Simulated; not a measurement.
**Strain response of NbIr**

Method: DFT PBE, scalar-relativistic, plane waves, PAW. (420 eV cutoff, 14×14×12 k-mesh, Gaussian smearing of 0.10 eV, no spin polarisation)

The relaxed crystal:

```yaml
crystal:
  lattice:
    - [2.87359, 0.00000, 0.00000]
    - [0.00000, 2.87359, 0.00000]
    - [0.00000, 0.00000, 3.88968]
  atoms:
    - { symbol: Nb, position: [0.50000, 0.50000, 0.50000] }
    - { symbol: Ir, position: [0.00000, 0.00000, 0.00000] }
```

Deformation: c alone is stretched, the rest of the cell is held and the atoms relax, all within the symmetry that the strain leaves. Energies are extrapolated to zero smearing.

Spin–orbit coupling is left out, which can shift energies with elements as heavy as these.

```csv
strain (%),ΔE (meV/atom),a (Å),b (Å),c (Å)
-6.0,87.4,2.874,2.874,3.656
-4.0,37.2,2.874,2.874,3.734
-2.0,8.8,2.874,2.874,3.812
+0.0,0.0,2.874,2.874,3.890
+2.0,8.4,2.874,2.874,3.967
+4.0,32.0,2.874,2.874,4.045
+6.0,68.0,2.874,2.874,4.123
```

Problem. What stiffness (1/V) d²E/dε² at zero strain does a cubic fit over all points give?

Solution. A cubic fit gives (1/V) d²E/dε² = 431 GPa at zero strain (the elastic constant along c at held a and b).

Timing: 7 of the runs behind this (PBE single point; inputs of 2 atoms) took 4 to 9.4 s of wall time each (median 4.4 s), on one thread (processor not recorded). The program was a development build.
